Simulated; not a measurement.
**Na2SO4 squeezed and stretched**

A database entry relaxed whole under r2SCAN (Fddd):

```
CELL_PARAMETERS angstrom
0.00000 4.86697 6.13352
2.92720 0.00000 6.13352
2.92720 4.86697 0.00000
ATOMIC_POSITIONS crystal
Na 0.43501 0.06499 0.43501
Na 0.06499 0.43501 0.06499
Na 0.81499 0.18501 0.81499
Na 0.18501 0.81499 0.18501
S 0.75000 0.75000 0.75000
S 0.50000 0.50000 0.50000
O 0.87456 0.76199 0.44536
O 0.91810 0.44536 0.76199
O 0.44536 0.91810 0.87456
O 0.76199 0.87456 0.91810
O 0.37544 0.48801 0.80464
O 0.33190 0.80464 0.48801
O 0.80464 0.33190 0.37544
O 0.48801 0.37544 0.33190
```

The cell was scaled uniformly, its shape held, and the atoms relaxed at each volume with plane-wave PAW DFT (r2SCAN, 500 eV, 6×6×6 Γ-centred mesh, fermi-dirac occupations of width 0.020 eV; no spin, no spin-orbit coupling). One row is withheld.

| volume (Å³/atom) | energy over the lowest (meV/atom) | pressure (GPa) | gap over mesh and path (eV) |
| --- | --- | --- | --- |
| 11.734 | 8.0 | 3.62 | 6.258 |
| 11.984 | 3.4 | 2.27 | 6.147 |
| 12.233 | 0.8 | 1.09 | 6.041 |
| 12.483 | 0.0 | 0.01 | 5.937 |
| 12.733 | ? | ? | ? |
| 12.982 | 2.8 | -1.71 | 5.742 |
| 13.232 | 6.0 | -2.37 | 5.652 |

Fit the pressures of the other rows to the third-order Birch-Murnaghan form.

With f = [(V₀/V)^(2/3) − 1]/2 and P = 3B₀f(1 + 2f)^(5/2)[1 + 3(B₀′ − 4)f/2], least squares gives V₀ = 12.49 Å³ an atom, B₀ = 48.7 GPa and B₀′ = 5.7; the rows miss the fit by 0.02 GPa. The slope of the energies differs from these pressures by less than 0.05 GPa.

How does the gap move with volume?

A parabola in ln(V/V₀) through the other rows has the slope dE_g/d ln V = -5.0 eV at V₀, so by B₀ the gap moves by +104 meV a GPa at this fixed shape: it widens under pressure.

What does the withheld row hold?

The fit gives -0.89 GPa at 12.733 Å³; the run gave -0.89 GPa and 0.7 meV an atom. Its gap is 5.838 eV, against 5.838 eV from the parabola.

Caveats: the shape of the cell was held, so B₀ is an upper bound where the axes differ in stiffness; 0 K, fixed nuclei; the symmetry was kept, and this need not be the phase that is stable at 0 K; one mesh for all volumes; r2SCAN gaps lie as a rule under measured ones; the slope of the gap can be off by tens of per cent, more where shallow d levels or spin-orbit coupling act on the edges; pressure is positive in compression.

Cost: 8 timed runs behind this (inputs of 14 atoms) took 32 to 71 s of wall time each (median 54 s), on 4 threads of AMD EPYC 9R14 (Zen 4). Launch command: `dft run input.yaml --threads 4 --pin off --max-ram 10240MiB --backend cpu --events-out ev --progress --plain --runs-dir out`. The hosts were shared, and the program was a development build.
